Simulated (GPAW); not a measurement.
ZnSe (Stilleite): relaxation of cell and atoms with revPBE+D4

Crystal: ZnSe (Stilleite).

```
CELL_PARAMETERS angstrom
0.00000 2.83380 2.83380
2.83380 0.00000 2.83380
2.83380 2.83380 0.00000
ATOMIC_POSITIONS crystal
Se 0.75000 0.75000 0.75000
Zn 0.00000 0.00000 0.00000
```

```
Program             : GPAW 26.7.0
Task                : relaxation of cell and atoms
Functional          : revPBE
Dispersion          : D4
Potentials or basis : the program's PAW data sets (release 1.2.1) made for this functional
Cutoff              : 600 eV
Basis               : pw
k mesh              : 8 × 8 × 8
Occupations         : fermi-dirac, width 0.05 eV
Spin                : no spin polarisation
Maxiter             : 150
Optimizer           : FIRE
Fmax                : 0.01 eV/Å
Max steps           : 40
Convergence         : density=1e-05 forces=0.0001
```

| Property | Result |
| --- | --- |
| Relaxed volume | 22.49 Å³/atom |
| Relaxed cell | a = 3.992 Å, b = 3.992 Å, c = 3.992 Å, α = 60.00°, β = 60.00°, γ = 60.00° |
| Space group after relaxing (to 0.05 Å) | F-43m (No. 216) |
| Energy gained by relaxing | 0.5 meV/atom |
| Ionic steps | 5 |
| Pressure after relaxing | 0.1 GPa |
| Band gap on the k mesh | 1.47 eV, direct |
| Dispersion energy per atom | -0.558 eV |

Step by step:
| step | energy change (eV) | largest force (eV/Å) | pressure (GPa) | volume (Å³) |
| --- | --- | --- | --- | --- |
| 1 | 0.0000 | 0.0000 | -0.67 | 45.51 |
| 2 | -0.0002 | 0.0000 | -0.59 | 45.45 |
| 3 | -0.0006 | 0.0000 | -0.42 | 45.33 |
| 4 | -0.0009 | 0.0000 | -0.20 | 45.16 |
| 5 | -0.0010 | 0.0000 | 0.06 | 44.98 |

Final structure:
```
Se Zn
1.0
     0.00000    2.82276    2.82276
     2.82276    0.00000    2.82276
     2.82276    2.82276    0.00000
Se Zn
1 1
Direct
  0.75000 0.75000 0.75000
  0.00000 0.00000 0.00000
```

Levels at points of the mesh, in eV from the valence-band top:
```csv
k point,band 7,band 8,band 9,band 10,band 11,band 12
"(0.00, 0.00, 0.00)",0.00,0.00,0.00,1.47,5.85,5.85
"(0.50, 0.00, 0.00)",-5.26,-0.88,-0.88,2.66,6.43,6.43
"(0.50, 0.50, 0.00)",-4.76,-2.21,-2.21,3.06,3.54,10.95
"(0.50, 0.50, 0.50)",-5.26,-0.88,-0.88,2.66,6.43,6.43
```

Wall time 120 s on 1 thread of Arm Neoverse V2 (shared host), peak memory 0.3 GiB.

Caveat: the real-space grid changes only in steps as the cell moves.
